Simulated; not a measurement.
# ZrSnTe (P4/nmm): notebook

Runs on ZrSnTe. Level: LDA+U. Tasks: relaxation of cell and atoms.

Everything below comes from runs of the program. Logs are shortened: lines on timing, memory, paths and dates and some standing lists are left out, and cuts for length are marked.

### Step 1. Starting point

The structure is tetragonal, space group P4/nmm (No. 129). The conventional cell has a = 4.097 Å, b = 4.097 Å, c = 8.786 Å, α = 90.00°, β = 90.00°, γ = 90.00°. Te (site symmetry 4mm) is surrounded by 5 Zr at 3.07 to 3.13 Å. Around Sn (site symmetry -4m2) lie 4 Sn at 2.90 Å and 4 Zr at 3.09 Å. Zr (site symmetry 4mm) is surrounded by 5 Te at 3.07 to 3.13 Å and 4 Sn at 3.09 Å.

The cell comes from a database or a generator and needn't be the stable form of this composition.

### Step 2. Relaxation of cell and atoms, LDA+U

Contents of input.yaml:

```yaml
crystal:
  lattice:
    - [4.09707926, 0.0, 0.0]
    - [0.0, 4.09707926, 0.0]
    - [0.0, 0.0, 8.78583658]
  atoms:
    - { symbol: Te, position: [0.0, 0.5, 0.38058654] }
    - { symbol: Te, position: [0.5, 0.0, 0.61941346] }
    - { symbol: Sn, position: [0.5, 0.5, 0.0] }
    - { symbol: Sn, position: [0.0, 0.0, 0.0] }
    - { symbol: Zr, position: [0.0, 0.5, 0.73643463] }
    - { symbol: Zr, position: [0.5, 0.0, 0.26356537] }
hamiltonian:
  xc: lda
  pseudopotentials: { kind: paw }
  hubbard: { sites: [{ species: Zr, l: d, u_eff: 4.0 }] }
kpoints:
  mp_grid: { grid: [5, 5, 3] }
scf:
  occupations: { method: fermi_dirac, width: 0.05 }
output:
  forces: true
  stress: true
  eigenvalues: true
relax:
  f_tol: 0.01
  max_steps: 40
  cell: { stress_tol: 0.05 }
```

Potentials or basis: built-in PAW.

Run with:

```bash
$ dft run input.yaml --threads 2 --pin off --max-ram 5632MiB --backend cpu --events-out ev --progress --plain --runs-dir out
```

What it wrote:

```text
Warning: RAYON_NUM_THREADS=2 ignored (pool sized by the plan → 2); use --threads N
Te: projections on atomic orbitals take those of the free atom [Kr] 4d10 5s2 5p4, of charge +0.00 (hamiltonian.pseudopotentials.projection_atoms); the dataset's partial waves leave at most 7.8e-6 of an orbital's norm unspanned inside its sphere
Sn: projections on atomic orbitals take those of the free atom [Kr] 4d10 5s2 5p2, of charge +0.00 (hamiltonian.pseudopotentials.projection_atoms); the dataset's partial waves leave at most 5.0e-6 of an orbital's norm unspanned inside its sphere
Zr: projections on atomic orbitals take those of the free atom [Ar 3d10] 4s2 4p6 4d2 5s2, of charge +0.00 (hamiltonian.pseudopotentials.projection_atoms); the dataset's partial waves leave at most 4.4e-6 of an orbital's norm unspanned inside its sphere
Engine: dft, aarch64-unknown-linux-gnu
Pseudopotentials: kind: paw
Pseudopotential: Te, paw, valence charge 16, recommended cutoff 420 eV (normal), Te.paw
Pseudopotential: Sn, paw, valence charge 14, recommended cutoff 420 eV (normal), Sn.paw
Pseudopotential: Zr, paw, valence charge 12, recommended cutoff 420 eV (normal), Zr.paw
Functional definition: SPW92
  exchange = slater_x
  correlation = pw_c
Crystal: 6 atoms, lattice volume = 147.480 Å³
Basis set: ecut = 420 eV, 2901 PW (Γ)
Bands: 51, of which v1, the nominal top of the filled ones, is band 42 counted from 1 (41 counted from 0)
Symmetry: 16 space group operations
Space group: P4/nmm (ITA 129), of the structure as read, at distance tolerance 5.3e-5 Å
k-points: 12 of 75
Non-local potential: Te, projectors of the file, l = 0: 2, l = 1: 2, l = 2: 2, l = 3: 2
Non-local potential: Sn, projectors of the file, l = 0: 2, l = 1: 2, l = 2: 2, l = 3: 2
Non-local potential: Zr, projectors of the file, l = 0: 3, l = 1: 2, l = 2: 2, l = 3: 2
PAW form: soft (Blöchl's): semilocal exchange-correlation on the pseudo side does not see the compensation charge
PAW frozen core: Te, regenerated for the run's functional, and the local potential with it (the file was generated under x = pbe(κ = 0.804, μ = 0.2195149727645171), c = pbe(β = 0.06672455060314922))
PAW frozen core: Sn, regenerated for the run's functional, and the local potential with it (the file was generated under x = pbe(κ = 0.804, μ = 0.2195149727645171), c = pbe(β = 0.06672455060314922))
PAW frozen core: Zr, regenerated for the run's functional, and the local potential with it (the file was generated under x = pbe(κ = 0.804, μ = 0.2195149727645171), c = pbe(β = 0.06672455060314922))
PAW one-centre angular grid: Te, 590 points (default); XC on 64 Gauss nodes
PAW one-centre angular grid: Sn, 590 points (default); XC on 64 Gauss nodes
PAW one-centre angular grid: Zr, 590 points (default); XC on 64 Gauss nodes
Initial density: superposition of atomic densities (chi_scale 0.1, normalization cell, long waves of neutral atoms under a Hubbard term (reshape's long-wave potential 0.07 eV rms, cloud 3.14 Å wide))
Initial wavefunctions: pseudopotential atomic-orbital guess
Functional: x = slater, c = lda
SCF iter   1: F=—  HF=-33565.262109 eV  |F-HF|=—  |Δ(HF+E_count)|=         —  Δρ=3.32e-2  dr2=5.14e0  ethr=3.10e-3  ⟨swp⟩=7.6  Hψ=2474  notcnv=0
preconditioner: auto → Kerker (q_TF=auto, 2.484 Å⁻¹)  [metal: Δε(μ)=0.047 eV  Ē_g=6.560 eV  σ=0.050 eV  W_gap=0.23  n_scr=38 (ndim 8)  ℏωp=16.2 eV  f_vac=0.000  D(μ)=2.24/eV (n_scr^D=8)]
SCF iter   2: F=—  HF=-33564.913148 eV  |F-HF|=—  |Δ(HF+E_count)|=   3.49e-1  Δρ=2.03e-2  dr2=2.43e0  ethr=3.10e-3  ⟨swp⟩=2.0  Hψ=794  notcnv=0  defer=10
preconditioner: auto → Resta (q_TF=auto, 2.484 Å⁻¹)  ε∞=6.9  [insulator: Δε(μ)=0.136 eV  Ē_g=6.650 eV  σ=0.050 eV  W_gap=0.54  n_scr=38 (ndim 8)  ℏωp=16.2 eV  f_vac=0.000  D(μ)=1.86/eV (n_scr^D=4)  ε∞_Penn≈6.9]
SCF iter   3: F=—  HF=-33564.554394 eV  |F-HF|=—  |Δ(HF+E_count)|=   3.59e-1  Δρ=5.17e-3  dr2=3.88e-2  ethr=2.90e-3  ⟨swp⟩=3.0  Hψ=899  notcnv=0  defer=10
SCF iter   4: F=—  HF=-33564.564520 eV  |F-HF|=—  |Δ(HF+E_count)|=   1.01e-2  Δρ=2.25e-3  dr2=7.70e-3  ethr=4.62e-5  ⟨swp⟩=2.6  Hψ=1129  notcnv=0  defer=8
SCF iter   5: F=—  HF=-33564.567133 eV  |F-HF|=—  |Δ(HF+E_count)|=   2.61e-3  Δρ=9.51e-4  dr2=3.07e-3  ethr=9.17e-6  ⟨swp⟩=2.0  Hψ=960  notcnv=0  defer=8
SCF iter   6: F=—  HF=-33564.566930 eV  |F-HF|=—  |Δ(HF+E_count)|=   2.02e-4  Δρ=3.09e-4  dr2=2.46e-4  ethr=3.65e-6  ⟨swp⟩=2.0  Hψ=700  notcnv=0  defer=8
SCF iter   7: F=—  HF=-33564.566914 eV  |F-HF|=—  |Δ(HF+E_count)|=   1.64e-5  Δρ=6.90e-5  dr2=6.86e-6  ethr=2.93e-7  ⟨swp⟩=2.2  Hψ=873  notcnv=0  defer=8
SCF iter   8: F=—  HF=-33564.566915 eV  |F-HF|=—  |Δ(HF+E_count)|=   1.12e-6  Δρ=2.27e-5  dr2=9.39e-7  ethr=8.17e-9  ⟨swp⟩=2.0  Hψ=1093  notcnv=0  defer=8
SCF iter   9: F=-33564.566915 eV  HF=-33564.566915 eV  |F-HF|=3.51e-9  |Δ(HF+E_count)|=   2.63e-7  Δρ=3.97e-6  dr2=2.14e-8  ethr=1.19e-10  ⟨swp⟩=8.6  Hψ=3339  notcnv=0
SCF 1 converged in 9 iterations: F = -33564.566915 eV  dr2 = 2.14e-8
[... 46 lines left out ...]
SCF iter   5: F=-33564.599639 eV  HF=-33564.599639 eV  |F-HF|=7.28e-12  |Δ(HF+E_count)|=  3.64e-11  Δρ=1.36e-7  dr2=2.99e-11  ethr=1.00e-12  ⟨swp⟩=6.9  Hψ=2597  notcnv=0
SCF 5 converged in 5 iterations: F = -33564.599639 eV  dr2 = 2.99e-11
relax step   5: F+E_penalty+E_count = -33564.59963938 eV  Δ(F+E_penalty+E_count) = +9.718e-4 eV  max|allowed force component| = 3.480e-3 eV/Å  Δτ_max = 0.0000 Å  P = +0.004 GPa  Ω = 143.385 Å³  stress off target by 1.62e-2 GPa  SCF on the basis re-selected at this cell (its energy is not comparable with the rows above)  (5 SCF iters)
basis re-selected at this cell: Δ(F+E_penalty+E_count) = +9.718e-4 eV, ΔP = +0.000 GPa vs the last step (what re-selecting the basis moved, of the pressure what is left beyond the Pulay correction that the steps carried, after the strain that the cell walked since its last selection, with what the two solves' SCF thresholds leave and, on support functions, any second-order correction that the steps lacked; it is no measure of the basis error at this ecutwfc). This SCF's stress stands 1.62e-2 GPa from its target on what of the cell is left free (relax.cell.stress_tol is 5.00e-2 GPa) and its largest allowed force component is 3.48e-3 eV/Å (relax.f_tol is 1.00e-2 eV/Å): within both
SCF converged after 5 iterations
Free energy (F): -33564.599639 eV
Harris-Foulkes:  -33564.599639 eV  (|F-HF|=7.28e-12)
Internal energy: -33564.592271 eV  (E = F + TS)
E sigma→0 (E₀):  -33564.595955 eV
Entropy (-TS):   -0.007368 eV (-1.228 meV/atom)
Fermi energy:    13.865541 eV
--- Per-component energies (eV) ---
  E_band       = -699.368831
  E_kinetic    = 1412.589979
  E_local      = -4768.133386  (includes V_loc(G=0)·N_el)
  E_nonlocal   = -496.581849
  E_hartree    = 2796.203052
  E_xc         = -1330.940893
  E_vxc        = -794.030453  (∫ρ·V_xc dr)
  E_hubbard    = 8.162039  (on-site DFT+U / exact-exchange correction)
  E_vhub       = 4.325331  (the Hubbard potential's part of the band-sum identity)
  E_paw        = -22712.595318  (= ΣΔE_a)
  E_vpaw       = -1649.944075  (= ΣTr[D̂ρ^β])
  E_aug_tail   = -0.000377  (compensation charges beyond the density's cutoff)
  E_ewald      = -8476.243439
  E_core_change = 2.947921  (= ΣΔE_core)
  E_smearing   = -0.007368  (= −TS)
  E_closure    = 0.000000  (closes the sum)
  Σ components = -33564.599639   (vs F -33564.599639, Δ=0.00e0)
--- Forces (eV/Å), atoms counted from 1 ---
  atom   1  Te    -0.00000000    -0.00000000     0.00348019
  atom   2  Te     0.00000000     0.00000000    -0.00348019
  atom   3  Sn    -0.00000000     0.00000000     0.00000000
  atom   4  Sn     0.00000000     0.00000000    -0.00000000
  atom   5  Zr     0.00000000     0.00000000     0.00128325
  atom   6  Zr    -0.00000000    -0.00000000    -0.00128325
  max |Σ_I F_I| component: 8.67e-19 eV/Å
--- Stress (GPa, compression-positive) ---
        0.014561       0.000000      -0.000000
        0.000000       0.014561      -0.000000
       -0.000000      -0.000000      -0.016244
  P = ⅓ Tr σ = 0.0043 GPa (0.043 kbar)
--- Band table (eV; the first three rows and the last of 12) ---
  k-point 0: bands = ["-36.6247", "-36.6237", "-23.4024", "-23.3912", "-23.3888", "-23.3827", "-23.3721", "-23.3721", "-23.3663", "-23.3610", "-23.3610", "-23.3586", "-14.7077", "-14.7077", "-14.7070", "-14.7070", "-14.5712", "-14.5544", "-8.1690", "-7.9392", "-7.7867", "-7.7105", "-7.7105", "-7.5104", "-7.5104", "-7.4908", "-7.4375", "-7.2736", "0.4333", "2.2369", "2.8068", "9.0002", "9.2311", "10.3397", "10.3397", "10.4930", "11.0764", "11.0764", "12.3113", "12.5114", "12.5114", "13.1844", "14.0803", "14.3129", "14.4949", "14.4949", "14.7462", "14.8213", "16.2759", "16.8245", "16.8245"]
  k-point 1: bands = ["-36.6245", "-36.6238", "-23.4024", "-23.3912", "-23.3888", "-23.3827", "-23.3721", "-23.3721", "-23.3663", "-23.3610", "-23.3610", "-23.3586", "-14.7087", "-14.7087", "-14.7060", "-14.7060", "-14.5686", "-14.5570", "-8.1690", "-7.9392", "-7.7866", "-7.7105", "-7.7105", "-7.5104", "-7.5104", "-7.4908", "-7.4375", "-7.2736", "0.5034", "1.8811", "3.1448", "8.2645", "10.3451", "10.3451", "10.4985", "10.5114", "11.0402", "11.0402", "12.1535", "12.1840", "12.5382", "12.5382", "14.4000", "14.5509", "14.6910", "14.6910", "14.7468", "14.8205", "16.2361", "16.4526", "16.4526"]
  k-point 2: bands = ["-36.6240", "-36.6234", "-23.4027", "-23.3937", "-23.3876", "-23.3827", "-23.3711", "-23.3702", "-23.3651", "-23.3622", "-23.3613", "-23.3588", "-14.7262", "-14.7262", "-14.7047", "-14.7042", "-14.5677", "-14.5543", "-8.0924", "-7.8913", "-7.7488", "-7.6937", "-7.6915", "-7.5321", "-7.5296", "-7.5275", "-7.4661", "-7.3694", "0.7252", "2.3100", "3.1331", "8.1046", "8.3184", "9.3913", "10.4263", "10.6675", "10.9033", "11.4171", "11.9317", "12.4759", "12.7953", "13.1491", "14.0751", "14.2310", "14.6419", "15.0083", "15.0393", "15.8957", "16.3871", "16.8224", "16.8529"]
  k-point 11: bands = ["-36.6210", "-36.6209", "-23.3998", "-23.3988", "-23.3819", "-23.3813", "-23.3741", "-23.3726", "-23.3618", "-23.3605", "-23.3601", "-23.3601", "-14.7496", "-14.7488", "-14.7470", "-14.7463", "-14.5530", "-14.5520", "-7.9490", "-7.8812", "-7.7352", "-7.7168", "-7.7022", "-7.6589", "-7.5125", "-7.4929", "-7.4601", "-7.4101", "2.0472", "2.2755", "5.4654", "6.6256", "7.9407", "8.2124", "8.7963", "9.4334", "9.9822", "10.6669", "10.6771", "11.1112", "11.5322", "11.6650", "15.2555", "15.4567", "15.6296", "15.7014", "15.9314", "15.9843", "16.2030", "16.4661", "17.2103"]
Occupation matrices written to <dir>
--- Relaxed structure (4 steps of the walk, 3 accepted, 1 SCFs on fresh bases) ---
  F+E_penalty+E_count = -33564.59963938 eV   max|allowed force component| = 3.480e-3 eV/Å   (the final SCF, on the basis selected at the relaxed cell)
  cell:  # Å, volume = 143.3848 Å³
    - [4.063288209307666, 1.4001530483757193e-34, -8.214322372934972e-34]
    - [1.4001530483757193e-34, 4.063288209307666, -2.986993169868201e-34]
    - [-1.2810896708574793e-33, -6.405351761742142e-34, 8.684562568420452]
  atoms:
    - { symbol: Te, position: [2.448295073162927e-34, 0.5, 0.381643492685969] }
    - { symbol: Te, position: [0.5, -3.917282333275414e-36, 0.6183565073140308] }
    - { symbol: Sn, position: [0.5, 0.5, -8.22689383921686e-21] }
    - { symbol: Sn, position: [-1.5179475127509579e-34, 7.834564666550761e-36, -8.22689383921642e-21] }
    - { symbol: Zr, position: [-9.597271358836548e-35, 0.5, 0.7369545706924859] }
    - { symbol: Zr, position: [0.5, -3.9172823332753874e-36, 0.263045429307514] }
```

It took 20 s on 2 threads of Arm Neoverse V2, shared host; peak memory 0.54 GiB.

Results:

- Free energy: -33564.5996 eV
- Relaxed volume: 23.90 Å³/atom
- Relaxed cell: a = 4.063 Å, b = 4.063 Å, c = 8.685 Å, α = 90.00°, β = 90.00°, γ = 90.00°
- Space group after relaxing (to 0.05 Å): P4/nmm (No. 129)
- Energy gained by relaxing: 5.5 meV/atom
- Ionic steps: 4
- Pressure after relaxing: 0.0 GPa
- Largest force after relaxing: 0.003 eV/Å
- Band gap on the k mesh: 0.21 eV, indirect (least direct gap 0.37 eV)

Forces in eV/Å, atoms in the order of the input:
```
Te   0.000  0.000  0.003
Te   0.000  0.000 -0.003
Sn   0.000  0.000  0.000
Sn   0.000  0.000  0.000
Zr   0.000  0.000  0.001
Zr   0.000  0.000 -0.001
```

Step by step:
| step | energy change (eV) | largest force (eV/Å) | volume (Å³) |
| --- | --- | --- | --- |
| 1 | 0.0000 | 0.1306 | 147.48 |
| 2 | -0.0334 | 0.0356 | 143.56 |
| 3 | -0.0337 | 0.0034 | 143.38 |
| 4 | -0.0327 | 0.0035 | 143.38 |

Final structure:
```yaml
crystal:
  lattice:
    - [4.06329, 0.00000, 0.00000]
    - [0.00000, 4.06329, 0.00000]
    - [0.00000, 0.00000, 8.68456]
  atoms:
    - { symbol: Te, position: [0.00000, 0.50000, 0.38164] }
    - { symbol: Te, position: [0.50000, 0.00000, 0.61836] }
    - { symbol: Sn, position: [0.50000, 0.50000, 0.00000] }
    - { symbol: Sn, position: [0.00000, 0.00000, 0.00000] }
    - { symbol: Zr, position: [0.00000, 0.50000, 0.73695] }
    - { symbol: Zr, position: [0.50000, 0.00000, 0.26305] }
```

Levels at points of the mesh, in eV from the valence-band top:
| k point | band 38 | band 39 | band 40 | band 41 | band 42 | band 43 | band 44 | band 45 | band 46 | band 47 |
| --- | --- | --- | --- | --- | --- | --- | --- | --- | --- | --- |
| (0.00, 0.00, 0.00) | -2.67 | -1.44 | -1.24 | -1.24 | -0.56 | 0.33 | 0.57 | 0.75 | 0.75 | 1.00 |

Eigenvalues of the final occupation matrices:
```tsv
site	spin	trace	eigenvalues
site 1	1	1.50	0.22 0.24 0.25 0.39 0.39
site 2	1	1.50	0.22 0.24 0.25 0.39 0.39
```

Caveat: odd divisions of the mesh miss points on the zone boundary, where band edges often lie, so the gap on the mesh can be too wide; the plane-wave basis is chosen anew once the cell has moved, so the energies of steps on either side of that aren't comparable; spin-orbit coupling is left out, which moves the levels of the heavy elements; the PAW data sets come from PBE, with cores solved anew for the run's functional, which leaves a small shift of forces and pressure; the U is typed as a test and isn't derived for this compound.

(Part 1 of 2 ends here.)
